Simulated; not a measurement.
CaPb3:

```
Pb Ca
1.0
     4.89100    0.00000    0.00000
     0.00000    4.89100    0.00000
     0.00000    0.00000    4.89100
Pb Ca
3 1
Direct
  0.50000 0.50000 0.00000
  0.50000 0.00000 0.50000
  0.00000 0.50000 0.50000
  0.00000 0.00000 0.00000
```

Base run:

- Program: an electronic-structure code
- Functional: PBEsol
- Potentials or basis: all-electron LAPW, scalar-relativistic
- Cutoff: 146 eV (chosen from the basis error)
- Basis error allowed: 0.002 eV/atom
- k mesh: 6 × 6 × 6
- Occupations: fermi-dirac, width 0.05 eV
- Spin: no spin polarisation

Its results: pressure -0.8 GPa.

Problem. The run is repeated on the same cell with these changes: functional from PBEsol to r2SCAN. What comes out?

Solution. Pressure 0.6 GPa.

Run times: of two timed runs behind this (inputs of 4 atoms), the shorter took 71 s of wall time and the longer 73 s, on 2 threads of Intel Xeon at 2.5 GHz (Skylake/Cascade Lake). The hosts were shared, and the program was a development build.
